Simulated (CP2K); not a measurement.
The system is CuCl2.

```xyz
3
Lattice="4.5206 0.0000 0.0000 0.0000 4.5206 0.0000 0.0000 0.0000 4.3177" Properties=species:S:1:pos:R:3 pbc="T T T"
Cu    0.0000    0.0000    0.0000
Cl    0.0000    2.2603    0.0000
Cl    2.2603    0.0000    0.0000
```

Measurements of this composition are mostly on another form, of space group No. 12.

```yaml
Program: CP2K 2026.2
Task: relaxation of cell and atoms
Functional: LDA
Potentials_or_basis: GTH_POTENTIALS Cu GTH-PADE-q11, Cl GTH-PADE-q7; TZVP-MOLOPT-PBE-GTH basis
Density_cutoff: 6123 eV
k_mesh: 5 × 5 × 5
Occupations: fermi-dirac, width 0.05 eV
Spin: no spin polarisation
```

At the start: pressure -2.8 GPa; volume 29.41 Å³/atom.

Question: How do energy, volume and symmetry change on relaxing?

Answer: Over 17 steps the energy falls by 35.0 meV/atom and the volume is 23.41 Å³/atom (-20.4 %); space group P4/mmm (No. 123, to 0.05 Å).

The path:
```tsv
step	energy change (eV)	largest force (eV/Å)	volume (Å³)
1	0.0000	0.0000	88.24
2	-0.0046	0.0000	88.03
3	-0.0519	0.0000	83.21
4	-0.0532	0.0000	83.90
5	-0.0533	0.0000	83.82
6	-0.0536	0.0000	83.56
7	-0.0543	0.0000	83.08
8	-0.0563	0.0000	81.83
9	-0.0619	0.0000	78.69
10	-0.0719	0.0000	73.15
11	-0.0793	0.0000	68.21
12	-0.0960	0.0000	69.75
13	-0.1048	0.0000	69.54
14	-0.1051	0.0000	70.50
15	-0.1051	0.0000	70.25
16	-0.1051	0.0000	70.23
17	-0.1051	0.0000	70.23
```

Final structure:
```yaml
crystal:
  lattice:
    - [4.41832, 0.00000, 0.00000]
    - [0.00000, 4.41832, 0.00000]
    - [0.00000, 0.00000, 3.59746]
  atoms:
    - { symbol: Cu, position: [0.00000, 0.00000, 0.00000] }
    - { symbol: Cl, position: [0.00000, 0.50000, 0.00000] }
    - { symbol: Cl, position: [0.50000, 0.00000, 0.00000] }
```

Caveat: the volume moved by over 15 % at a fixed basis, so the end points are rough; the basis of atomic orbitals isn't converged, which shifts pressures, moduli and gaps; an odd number of electrons without spin polarisation forces a metal; a magnetic or distorted state may lie lower; the run has no spin polarisation.

Run time: the LDA cell relaxation behind this (3 atoms in its input) needed 3.1 min of wall time on one thread of AMD EPYC 9R45 (Zen 5). The command was `OMP_NUM_THREADS=1 cp2k.psmp -i cucl2_vcrelax.inp -o cucl2_vcrelax.out`. The host was shared with other jobs.
